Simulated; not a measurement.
# AlNi: the effect of functional

Crystal: AlNi.

```
Ni Al
1.0
     2.88100    0.00000    0.00000
     0.00000    2.88100    0.00000
     0.00000    0.00000    2.88100
Ni Al
1 1
Direct
  0.50000 0.50000 0.50000
  0.00000 0.00000 0.00000
```

Alike in all runs:

| Quantity | Value |
| --- | --- |
| Program | unnamed code |
| Task | band structure |
| Potentials or basis | all-electron LAPW, scalar-relativistic |
| Basis error allowed | 0.001 eV/atom |
| k mesh | 9 × 9 × 9 |
| Occupations | fermi-dirac, width 0.05 eV |
| Spin | collinear spin, ferromagnetic start |
| Starting moments | [1.0, 0.0] μB |

```csv
functional,cutoff,pressure (GPa)
PBEsol,255 eV (chosen from the basis error),-3.4
LDA,256 eV (chosen from the basis error),?
r2SCAN,255 eV (chosen from the basis error),-3.1
PBE,255 eV (chosen from the basis error),1.9
```

What does the run with functional LDA give?

Pressure -8.7 GPa.

Caveats: the starting moments weren't kept.

Wall times with 2 atoms in the input: LDA band structure, 9.4 s; PBEsol band structure, 9.8 s; PBE band structure, 9.8 s; r2SCAN band structure, 18 s. They ran on 2 threads of Arm Neoverse V2. Each time covers all that its run computed. The hosts were shared, so the times are rough. The program was a development build.
